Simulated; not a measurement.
Field gradients of Ba3B2O6 from run to run

Cell of run 1: a computed structure from the Materials Project (it need not be an observed phase), atoms as given.

```cif
data_structure
_symmetry_space_group_name_H-M 'P 1'
_symmetry_Int_Tables_number 1
_cell_length_a 7.1337
_cell_length_b 7.1337
_cell_length_c 7.1337
_cell_angle_alpha 84.304
_cell_angle_beta 84.304
_cell_angle_gamma 84.304
_cell_volume 357.99
loop_
_atom_site_label
_atom_site_type_symbol
_atom_site_fract_x
_atom_site_fract_y
_atom_site_fract_z
_atom_site_occupancy
Ba1 Ba 0.09827 0.40173 0.75000 1
Ba2 Ba 0.25000 0.90173 0.59827 1
Ba3 Ba 0.59827 0.25000 0.90173 1
Ba4 Ba 0.40173 0.75000 0.09827 1
Ba5 Ba 0.75000 0.09827 0.40173 1
Ba6 Ba 0.90173 0.59827 0.25000 1
B7 B 0.88600 0.88600 0.88600 1
B8 B 0.61400 0.61400 0.61400 1
B9 B 0.11400 0.11400 0.11400 1
B10 B 0.38600 0.38600 0.38600 1
O11 O 0.02934 0.73820 0.89166 1
O12 O 0.26180 0.10834 0.97066 1
O13 O 0.47066 0.60834 0.76180 1
O14 O 0.23820 0.52934 0.39166 1
O15 O 0.10834 0.97066 0.26180 1
O16 O 0.39166 0.23820 0.52934 1
O17 O 0.60834 0.76180 0.47066 1
O18 O 0.76180 0.47066 0.60834 1
O19 O 0.89166 0.02934 0.73820 1
O20 O 0.52934 0.39166 0.23820 1
O21 O 0.73820 0.89166 0.02934 1
O22 O 0.97066 0.26180 0.10834 1
```

Sites (sets of like atoms) are named by element and the number of their first atom in this list.

All runs are DFT with the program (plane waves and PAW, scalar-relativistic unless spin–orbit coupling is named, Γ-centred meshes, Fermi–Dirac smearing where given) in this cell.

Run 1: PBE, atoms as given; 420 eV, 3×3×3 k-points, smearing 0.02 eV.
Run 2: r2SCAN, atoms as given; 500 eV, 3×3×3 k-points, smearing 0.02 eV.
Run 3: PBE with spin–orbit coupling, atoms as given; 420 eV, 3×3×3 k-points, smearing 0.02 eV.

```
run   Ba V_zz (η)   B V_zz (η)    O V_zz (η)
  1  14.71 (0.05)  2.51 (0.00)  -5.13 (0.87)
  2             ?            ?             ?
  3  14.76 (0.05)  2.51 (0.00)  -5.13 (0.87)
```

V_zz in 10²¹ V/m².

Q: Estimate the row of run 2.

A: Ba: 15.21 (0.04); B: 2.64 (0.00); O: -5.46 (0.83). It lies nearest to run 3, from whose tensors on these sites it differs by 0.44 at most (largest principal value of the difference, on Ba). Taken one at a time, the functional (r2SCAN with its higher cutoff) moves the tensors on these sites by up to 0.50 (largest principal value of the change, on Ba), spin–orbit coupling by 0.05 (Ba).

In runs 1, 3 the atoms aren't at the calculated equilibrium (largest force 0.30, 0.30 eV/Å).

Run times: 3 timed runs behind this (inputs of 22 atoms) took 26 s to 4.6 min of wall time each, on one thread of Arm Neoverse V1. Launch command: `dft run input.yaml --threads 1 --pin off --max-ram 2560MiB --backend cpu --events-out ev --progress --plain --runs-dir out`. The hosts were shared, so the times are rough. The program was a development build.
